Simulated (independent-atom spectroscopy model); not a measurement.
Calculated core-loss signals from Born partial cross sections, each subshell integrated from its own tabulated edge; fine structure, white lines and giant resonances are missing. Listed are K, p, d and f edges from 35 to 3200 eV; where a pair is split by more than 0.35 of the window only the lower edge is given, and overlap of windows is ignored. Conditions: 80 keV beam, collection semi-angle 50 mrad, window 100 eV.

Problem. Every element of the compound shows at least one peak. Which elements are present, and in what ratio?

```tsv
edge (eV)	relative intensity
42	100.0
141	6.9
295	11.1
532	1.8
1324	0.25
```

In this model the signal per atom, relative to the largest, is 1.00 for the peak at 42, 0.111 for the peak at 295, 0.00912 for the peak at 532.

Solution. KAsO₂. Assignments: 42 As M4,5, 141 As M2,3, 295 K L2,3, 532 O K, 1324 As L3. Intensity over signal per atom gives As 100.0/1.00 ≈ 100, K 11.1/0.111 ≈ 100, O 1.8/0.00912 ≈ 200, in the ratio 1 : 1 : 2.
